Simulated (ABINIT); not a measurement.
# CrB (Cmcm) in ABINIT: a series of runs

One crystal, CrB, is run at these levels: PBEsol+U; tasks: single point.

Everything below comes from runs of ABINIT 10.8.3 (patched build). Logs are shortened: lines on timing, memory, paths and dates and some standing lists are left out, and cuts for length are marked. The log counts tension as positive stress, the text compression.

## Step 1: The crystal as given

The structure is orthorhombic, space group Cmcm (No. 63). Conventional cell: a = 2.969 Å, b = 7.858 Å, c = 2.932 Å, α = 90.00°, β = 90.00°, γ = 90.00°. Around Cr (site symmetry m2m) lie 7 B at 2.18 to 2.28 Å. Around B (site symmetry m2m) lie 2 B at 1.79 Å.

## Step 2: Single point, PBEsol+U, collinear spin, ferromagnetic start

Contents of run.abi:

```
pp_dirpath "./"
pseudos "Cr.GGA_PBE-JTH.xml, B.GGA_PBE-JTH.xml"

acell 3*1.0 Angstrom
rprim
     1.4845000000    -3.9290000000     0.0000000000
     1.4845000000     3.9290000000     0.0000000000
     0.0000000000     0.0000000000     2.9320000000
ntypat 2
znucl 24 5
natom 4
typat 1 1 2 2
xred
     0.1445000000     0.8555000000     0.2500000000
     0.8555000000     0.1445000000     0.7500000000
     0.4350000000     0.5650000000     0.2500000000
     0.5650000000     0.4350000000     0.7500000000
chkprim 0
chksymtnons 0
tolsym 1.0e-6

ecut 23.0
pawecutdg 45.0
pawxcdev 0

kptopt 1
ngkpt 6 6 6
nshiftk 1
shiftk 0.0 0.0 0.0

ixc -116133

nband 23
occopt 3
tsmear 0.05 eV

nsppol 2
spinat
     0.0000000000     0.0000000000     3.0000000000
     0.0000000000     0.0000000000     3.0000000000
     0.0000000000     0.0000000000     0.0000000000
     0.0000000000     0.0000000000     0.0000000000

usepawu 1
lpawu 2 -1
upawu 0.0 0.0 eV
jpawu 0.0 0.0 eV

nstep 100
tolvrs 1.0e-9

iomode 3
prtwf 0
prtden 0
prteig 0
prtebands 0
```

Potentials or basis: JTH PAW PBE v2.0.

Run with:

```sh
abinit run.abi > log 2>&1
```

run.abo:

```text
.Version 10.8.3 of ABINIT
 Symmetries : space group Cm c m (# 63); Bravais oC (1-face-center ortho.)
================================================================================
 Values of the parameters that define the memory need of the present run
     intxc =       0    ionmov =       0      iscf =      17    lmnmax =      18
     lnmax =       6     mgfft =      36  mpssoang =       3    mqgrid =    3001
     natom =       4  nloc_mem =       2    nspden =       2   nspinor =       1
    nsppol =       2      nsym =       8    n1xccc =       1    ntypat =       2
    occopt =       3   xclevel =       2
       mpw =        1234          nfft =       31104          nkpt =          52
 PAW method is used; the additional fine FFT grid is defined by:
   mgfftf=        48    nfftf =     82944
================================================================================
================================================================================

--------------------------------------------------------------------------------
------------- Echo of variables that govern the present computation ------------
--------------------------------------------------------------------------------
 -outvars: echo values of preprocessed input variables --------
            acell      1.8897261259E+00  1.8897261259E+00  1.8897261259E+00 Bohr
              amu      5.19961000E+01  1.08110000E+01
          chkprim           0
      chksymtnons           0
             ecut      2.30000000E+01 Hartree
                       outvar_i_n : Printing only first  50 k-points.
              ixc     -116133
                       outvar_i_n : Printing only first  50 k-points.
         kptrlatt        6    0    0      0    6    0      0    0    6
          kptrlen      3.32440620E+01
            lpawu           2      -1
            natom           4
            nband          23
            ngfft          36      36      24
          ngfftdg          48      48      36
             nkpt          52
           nspden           2
           nsppol           2
            nstep         100
             nsym           8
           ntypat           2
                       prtocc : prtvol=0, do not print more k-points.
                       1.000000  1.000000  1.000000  1.000000  1.000000  1.000000
                       1.000000  1.000000  1.000000  1.000000  1.000000  1.000000
                       1.000000  1.000000  1.000000  1.000000  1.000000  0.000000
                       0.000000  0.000000  0.000000  0.000000  0.000000
                       1.000000  1.000000  1.000000  1.000000  1.000000  1.000000
                       1.000000  1.000000  1.000000  1.000000  1.000000  1.000000
                       1.000000  1.000000  1.000000  1.000000  1.000000  0.000000
                       0.000000  0.000000  0.000000  0.000000  0.000000
                       1.000000  1.000000  1.000000  1.000000  1.000000  1.000000
                       1.000000  1.000000  1.000000  1.000000  1.000000  1.000000
                       1.000000  1.000000  1.000000  1.000000  1.000000  0.000000
                       0.000000  0.000000  0.000000  0.000000  0.000000
                       1.000000  1.000000  1.000000  1.000000  1.000000  1.000000
                       1.000000  1.000000  1.000000  1.000000  1.000000  1.000000
                       1.000000  1.000000  1.000000  1.000000  1.000000  0.000000
                       0.000000  0.000000  0.000000  0.000000  0.000000
                       1.000000  1.000000  1.000000  1.000000  1.000000  1.000000
[... 168 lines left out ...]
                       1.000000  1.000000  1.000000  1.000000  1.000000  1.000000
                       1.000000  1.000000  1.000000  1.000000  1.000000  0.000000
                       0.000000  0.000000  0.000000  0.000000  0.000000
                       1.000000  1.000000  1.000000  1.000000  1.000000  1.000000
                       1.000000  1.000000  1.000000  1.000000  1.000000  1.000000
                       1.000000  1.000000  1.000000  1.000000  1.000000  0.000000
                       0.000000  0.000000  0.000000  0.000000  0.000000
                       1.000000  1.000000  1.000000  1.000000  1.000000  1.000000
                       1.000000  1.000000  1.000000  1.000000  1.000000  1.000000
                       1.000000  1.000000  1.000000  1.000000  1.000000  0.000000
                       0.000000  0.000000  0.000000  0.000000  0.000000
                       1.000000  1.000000  1.000000  1.000000  1.000000  1.000000
                       1.000000  1.000000  1.000000  1.000000  1.000000  1.000000
                       1.000000  1.000000  1.000000  1.000000  1.000000  0.000000
                       0.000000  0.000000  0.000000  0.000000  0.000000
                       prtocc : prtvol=0, do not print more k-points.
           occopt           3
        pawecutdg      4.50000000E+01 Hartree
         pawxcdev           0
           prtden           0
        prtebands           0
           prteig           0
            prtwf           0
            rprim      1.4845000000E+00 -3.9290000000E+00  0.0000000000E+00
                       1.4845000000E+00  3.9290000000E+00  0.0000000000E+00
                       0.0000000000E+00  0.0000000000E+00  2.9320000000E+00
          spgroup          63
           spinat      0.0000000000E+00  0.0000000000E+00  3.0000000000E+00
                       0.0000000000E+00  0.0000000000E+00  3.0000000000E+00
                       0.0000000000E+00  0.0000000000E+00  0.0000000000E+00
                       0.0000000000E+00  0.0000000000E+00  0.0000000000E+00
           tolsym      1.00000000E-06
           tolvrs      1.00000000E-09
           tsmear      1.83746611E-03 Hartree
            typat      1  1  2  2
          usepawu           1
           useylm           1
                       outvars : Printing only first  50 k-points.
           xangst      1.4845000000E+00  2.7935190000E+00  7.3300000000E-01
                       1.4845000000E+00 -2.7935190000E+00  2.1990000000E+00
                       1.4845000000E+00  5.1077000000E-01  7.3300000000E-01
[... 178 lines left out ...]
 Atom   2. Occ. for lpawu and for spin  2 =   1.86773
 => On atom   2,  local Mag. for lpawu is       -0.000007

 == Occupation matrix for correlated orbitals:

 Occupation matrix for spin  1
     0.41567    0.00000    0.00000    0.00000    0.00000
     0.00000    0.39325    0.00000    0.00000    0.00000
     0.00000    0.00000    0.31252    0.00000    0.02126
     0.00000    0.00000    0.00000    0.43366    0.00000
     0.00000    0.00000    0.02126    0.00000    0.31264

 Occupation matrix for spin  2
     0.41566    0.00000    0.00000    0.00000    0.00000
     0.00000    0.39325    0.00000    0.00000    0.00000
     0.00000    0.00000    0.31252    0.00000    0.02126
     0.00000    0.00000    0.00000    0.43366    0.00000
     0.00000    0.00000    0.02126    0.00000    0.31264

================================================================================

 ----iterations are completed or convergence reached----

 Mean square residual over all n,k,spin=   80.728E-10; max=  12.045E-06
 reduced coordinates (array xred) for    4 atoms
       0.144500000000      0.855500000000      0.250000000000
       0.855500000000      0.144500000000      0.750000000000
       0.435000000000      0.565000000000      0.250000000000
       0.565000000000      0.435000000000      0.750000000000
 rms dE/dt=  1.4213E-03; max dE/dt=  2.2458E-03; dE/dt below (all hartree)
    1      -0.002245831372      0.002245831372     -0.000000000000
    2       0.002245831372     -0.002245831372      0.000000000000
    3       0.001008353103     -0.001008353103      0.000000000000
    4      -0.001008353103      0.001008353103     -0.000000000000

 cartesian coordinates (angstrom) at end:
    1      1.48450000000000     2.79351900000000     0.73300000000000
    2      1.48450000000000    -2.79351900000000     2.19900000000000
    3      1.48450000000000     0.51077000000000     0.73300000000000
    4      1.48450000000000    -0.51077000000000     2.19900000000000

 cartesian forces (hartree/bohr) at end:
    1      0.00000000000000    -0.00030247970999     0.00000000000000
    2     -0.00000000000000     0.00030247970999    -0.00000000000000
    3     -0.00000000000000     0.00013580999809    -0.00000000000000
    4      0.00000000000000    -0.00013580999809     0.00000000000000
 frms,max,avg= 1.3536268E-04 3.0247971E-04   0.000E+00  0.000E+00  0.000E+00 h/b

 cartesian forces (eV/Angstrom) at end:
    1      0.00000000000000    -0.01555413206763     0.00000000000000
    2     -0.00000000000000     0.01555413206763    -0.00000000000000
    3     -0.00000000000000     0.00698363089042    -0.00000000000000
    4      0.00000000000000    -0.00698363089042     0.00000000000000
 frms,max,avg= 6.9606289E-03 1.5554132E-02   0.000E+00  0.000E+00  0.000E+00 e/A
 length scales=  1.889726125908  1.889726125908  1.889726125908 bohr
              =  1.000000000000  1.000000000000  1.000000000000 angstroms
 Fermi (or HOMO) energy (hartree) =   0.39413   Average Vxc (hartree)=  -0.48755
 Magnetization (Bohr magneton)=  1.22372280E-05
 Total spin up =  1.70000061E+01   Total spin down =  1.69999939E+01
 Eigenvalues (hartree) for nkpt=  52  k points, SPIN UP:
 kpt#   1, nband= 23, wtk=  0.00463, kpt=  0.0000  0.0000  0.0000 (reduced coord)
  -2.24512   -2.24122   -1.20070   -1.19522   -1.19462   -1.19114   -1.18697   -1.18600
  -0.09351    0.13596    0.25243    0.26313    0.27205    0.27980    0.32923    0.36516
   0.38425    0.38960    0.40658    0.41622    0.43660    0.53755    0.57030
      occupation numbers for kpt#   1
   1.00000    1.00000    1.00000    1.00000    1.00000    1.00000    1.00000    1.00000
   1.00000    1.00000    1.00000    1.00000    1.00000    1.00000    1.00000    1.00000
   0.99540    0.92186    0.00114    0.00001    0.00000    0.00000    0.00000
 prteigrs : prtvol=0 or 1, do not print more k-points.

 Eigenvalues (hartree) for nkpt=  52  k points, SPIN DOWN:
 kpt#   1, nband= 23, wtk=  0.00463, kpt=  0.0000  0.0000  0.0000 (reduced coord)
  -2.24512   -2.24122   -1.20070   -1.19522   -1.19462   -1.19114   -1.18697   -1.18600
  -0.09351    0.13596    0.25243    0.26314    0.27205    0.27980    0.32923    0.36516
   0.38425    0.38960    0.40658    0.41622    0.43660    0.53755    0.57030
      occupation numbers for kpt#   1
   1.00000    1.00000    1.00000    1.00000    1.00000    1.00000    1.00000    1.00000
   1.00000    1.00000    1.00000    1.00000    1.00000    1.00000    1.00000    1.00000
   0.99540    0.92186    0.00114    0.00001    0.00000    0.00000    0.00000
 prteigrs : prtvol=0 or 1, do not print more k-points.

--- !EnergyTerms
iteration_state     : {dtset: 1, }
comment             : Components of total free energy in Hartree
kinetic             :  3.32263834460433E+01
hartree             :  3.72802296291860E+01
xc                  : -1.14897279512440E+01
Ewald energy        : -1.33815340141637E+02
psp_core            :  9.19451642493512E+00
local_psp           : -1.05008486201482E+02
PAW spherical_terms : -9.88470858673574E+00
internal            : -1.80497133380935E+02
'-kT*entropy'       : -8.31434877172881E-04
total_energy        : -1.80497964815812E+02
total_energy_eV     : -4.91159983721654E+03
...

--- !EnergyTermsDC
iteration_state     : {dtset: 1, }
comment             : '"Double-counting" decomposition of free energy'
band_energy         : -1.90840426056607E+01
Ewald energy        : -1.33815340141637E+02
psp_core            :  9.19451642493512E+00
xc_dc               : -3.38704232522526E+01
PAW spherical_terms : -2.92183880301594E+00
internal            : -1.80497128377631E+02
'-kT*entropy'       : -8.31434877172881E-04
total_energy_dc     : -1.80497959812508E+02
total_energy_dc_eV  : -4.91159970106971E+03
...

--- !EnergyTermsWithPAWCore
iteration_state     : {dtset: 1, }
comment             : 'Components of total free energy, including PAW core contributions'
Total energy        : -2.14919576206759E+03
Total energy DC     : -2.14919575706429E+03
Total energy (eV)   : -5.84825959998466E+04
Total energy DC (eV): -5.84825958636998E+04
...

 Cartesian components of stress tensor (hartree/bohr^3)
  sigma(1 1)=  5.76238584E-04  sigma(3 2)=  0.00000000E+00
  sigma(2 2)=  4.20620359E-04  sigma(3 1)=  0.00000000E+00
  sigma(3 3)=  4.50757497E-04  sigma(2 1)=  0.00000000E+00

-Cartesian components of stress tensor (GPa)         [Pressure= -1.4197E+01 GPa]
- sigma(1 1)=  1.69535245E+01  sigma(3 2)=  0.00000000E+00
- sigma(2 2)=  1.23750782E+01  sigma(3 1)=  0.00000000E+00
- sigma(3 3)=  1.32617434E+01  sigma(2 1)=  0.00000000E+00

== END DATASET(S) ==============================================================
================================================================================

 -outvars: echo values of variables after computation  --------
            acell      1.8897261259E+00  1.8897261259E+00  1.8897261259E+00 Bohr
           etotal     -1.8049795981E+02
            fcart      4.3179062453E-20 -3.0247970999E-04  1.2813863984E-30
                      -3.5398194106E-20  3.0247970999E-04 -2.1356439973E-30
                      -2.6631850995E-20  1.3580999809E-04 -1.4237626648E-31
                       1.8850982648E-20 -1.3580999809E-04  9.9663386539E-31
            rprim      1.4845000000E+00 -3.9290000000E+00  0.0000000000E+00
                       1.4845000000E+00  3.9290000000E+00  0.0000000000E+00
                       0.0000000000E+00  0.0000000000E+00  2.9320000000E+00
           strten      5.7623858384E-04  4.2062035935E-04  4.5075749695E-04
                       0.0000000000E+00  0.0000000000E+00  0.0000000000E+00
           xangst      1.4845000000E+00  2.7935190000E+00  7.3300000000E-01
                       1.4845000000E+00 -2.7935190000E+00  2.1990000000E+00
                       1.4845000000E+00  5.1077000000E-01  7.3300000000E-01
                       1.4845000000E+00 -5.1077000000E-01  2.1990000000E+00
             xred      1.4450000000E-01  8.5550000000E-01  2.5000000000E-01
                       8.5550000000E-01  1.4450000000E-01  7.5000000000E-01
                       4.3500000000E-01  5.6500000000E-01  2.5000000000E-01
                       5.6500000000E-01  4.3500000000E-01  7.5000000000E-01
 Calculation completed.
```

Wall time 3 min (1 thread of Intel Xeon 6975P-C (Granite Rapids), shared host); peak memory 0.21 GiB.

Results:

* Free energy: -4911.5997 eV
* Pressure: -14.2 GPa
* Largest force: 0.016 eV/Å
* Band gap on the k mesh: none (metal or under the smearing width)
* Net moment: 0.00 μB per cell

Forces in eV/Å, atoms in the order of the input:
```
Cr   0.000 -0.016  0.000
Cr   0.000  0.016  0.000
B    0.000  0.007  0.000
B    0.000 -0.007  0.000
```

Eigenvalues of the final occupation matrices:
```tsv
site	spin	trace	eigenvalues
atom 1	1	1.87	0.29 0.33 0.39 0.42 0.43
atom 1	2	1.87	0.29 0.33 0.39 0.42 0.43
atom 2	1	1.87	0.29 0.33 0.39 0.42 0.43
atom 2	2	1.87	0.29 0.33 0.39 0.42 0.43
```

Caveat: the k mesh is coarse (spacing up to 0.38 Å⁻¹), so the values aren't converged; the starting moments collapsed, and a magnetic state may lie lower; the PAW data sets were made with another functional, which shifts forces and pressure a little; the U is typed as a test and isn't derived for this compound; the atomic spheres overlap.

## Step 3: Single point, PBEsol+U, collinear spin, ferromagnetic start

Edit run.abi of step 2 so:

```diff
@@ -45,3 +45,3 @@
 lpawu 2 -1
-upawu 0.0 0.0 eV
+upawu 4.0 0.0 eV
 jpawu 0.0 0.0 eV
```

Potentials or basis: JTH PAW PBE v2.0.

Run with:

```sh
abinit run.abi > log 2>&1
```

It took 3.4 min on 1 thread of Intel Xeon 6975P-C (Granite Rapids), shared host; peak memory 0.21 GiB.

It converged, with:

| Property | Result |
| --- | --- |
| Free energy | -4902.6900 eV |
| Pressure | 2.4 GPa |
| Largest force | 0.183 eV/Å |
| Band gap on the k mesh | none (metal or under the smearing width) |
| Net moment | 2.62 μB per cell |
| Site moments | Cr +1.44; B -0.13 μB |

Forces in eV/Å, atoms in the order of the input:
```
Cr   0.000  0.183  0.000
Cr   0.000 -0.183  0.000
B    0.000  0.124  0.000
B    0.000 -0.124  0.000
```

Stress tensor (GPa, compression positive):
```
-3.29  0.00  0.00
 0.00  4.64  0.00
 0.00  0.00  5.72
```

Levels at points of the mesh, in eV from the Fermi level:
Spin up:
```csv
k point,band 14,band 15,band 16,band 17,band 18,band 19,band 20,band 21,band 22,band 23
"(0.00, 0.00, 0.00)",-3.00,-1.82,-1.50,-1.33,-0.73,-0.67,-0.06,1.10,3.50,4.24
"(0.50, 0.00, 0.00)",-3.60,-2.59,-2.32,-1.41,-0.48,0.78,1.01,1.19,3.18,3.30
"(0.50, 0.50, 0.00)",-3.18,-2.68,-1.65,-0.38,-0.29,-0.26,0.13,1.08,2.60,5.47
"(0.00, 0.00, 0.50)",-4.09,-2.70,-2.70,-0.31,-0.31,0.18,0.18,2.33,2.33,6.51
"(0.50, 0.00, 0.50)",-4.14,-2.72,-2.72,-0.17,-0.17,1.19,1.19,2.56,2.56,4.55
"(0.50, 0.50, 0.50)",-3.15,-2.36,-2.36,-1.67,-1.67,-0.10,-0.10,1.28,1.28,6.45
```
Spin down:
```csv
k point,band 14,band 15,band 16,band 17,band 18,band 19
"(0.00, 0.00, 0.00)",-2.41,-0.57,0.81,0.83,1.32,1.95
"(0.50, 0.00, 0.00)",-1.90,-0.71,0.00,1.29,1.63,2.23
"(0.50, 0.50, 0.00)",-2.23,-0.73,0.92,1.23,2.16,2.24
"(0.00, 0.00, 0.50)",-2.45,-1.98,-1.98,2.66,2.66,3.02
"(0.50, 0.00, 0.50)",-3.55,-1.39,-1.39,2.49,2.49,3.36
"(0.50, 0.50, 0.50)",-1.62,-0.58,-0.58,1.02,1.02,1.82
```

Eigenvalues of the final occupation matrices:
| site | spin | trace | eigenvalues |
| --- | --- | --- | --- |
| atom 1 | 1 | 2.58 | 0.26 0.42 0.60 0.61 0.70 |
| atom 1 | 2 | 1.13 | 0.16 0.20 0.23 0.27 0.27 |
| atom 2 | 1 | 2.58 | 0.26 0.42 0.60 0.61 0.70 |
| atom 2 | 2 | 1.13 | 0.16 0.20 0.23 0.27 0.27 |

Caveat: the k mesh is coarse (spacing up to 0.38 Å⁻¹), so the values aren't converged; the PAW data sets were made with another functional, which shifts forces and pressure a little; the U is typed as a test and isn't derived for this compound; the atomic spheres overlap. The state reached can hang on the start; a lower one may exist.

[end of part 1 of 2]
